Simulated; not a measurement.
**LuCuS₂**

Method: PBEsol, scalar-relativistic; no spin polarisation; PAW, 420 eV, 10×10×6 k-mesh, Gaussian smearing of 0.05 eV. The datasets are the program's generated set soft_2.

```
Cu Lu S
1.0
     3.79904    0.00000    0.00000
    -1.89952    3.29007    0.00000
     0.00000    0.00000    5.98915
Cu Lu S
1 1 2
Cartesian
  1.8995 1.0967 2.3505
  0.0000 2.1934 0.0316
  1.8995 1.0967 4.6166
  0.0000 0.0000 1.6437
```

The chain of runs began from a structure of the Materials Project database, expanded in volume; all values here are this work's own. Such entries can be computed or ordered models and not known phases.

Cell and atoms are those of this level's equilibrium.

The cell has space group P3m1 (read at 0.01 Å). In it the stress is 0.00, 0.00, 0.01, 0.00, 0.00, 0.00 GPa and the largest force component 0.002 eV/Å. Each change below starts from this cell, without further relaxation. Stress is in GPa, positive in compression, in the order xx, yy, zz, yz, xz, xy; energies are counted from the cell above.

Question: What happens when atom 3 (S) is moved by 0.12 Å along y?

Answer: The energy changes by 34.2 meV per cell, and the force on it along the shift is -0.546 eV/Å (−F/u = 4.55 eV/Å²). Stress: 1.12, -0.82, 0.24, 1.68, 0.00, 0.00.
```tsv
atom	Fx (eV/Å)	Fy	Fz
Cu1	0.000	-0.019	0.014
Lu2	0.000	0.404	0.090
S3	0.000	-0.546	-0.109
S4	0.000	0.161	0.005
```
In a harmonic crystal the energy would rise by −½F·u = ½ × 4.55 × 0.12² eV = 32.7 meV, close to the run's value; the rest is anharmonic or numerical.

Question: A single strain component, atoms carried along, gave the stress 0.05, 0.04, 0.03, 0.02, 0.54, 1.27. Which component, and about how large?

Answer: An engineering strain of -2 % in xy; the energy changes by 5.9 meV per cell.

These numbers lack spin–orbit coupling.

Run times: 3 timed runs behind this (PBEsol single point; inputs of 4 atoms) took 25 to 57 s of wall time each, on 4 threads (processor not recorded). Launch command: `dft run input.yaml --threads 4 --pin off --max-ram 4096MiB --backend cpu --events-out ev --progress --plain --runs-dir out`. The program was a development build.
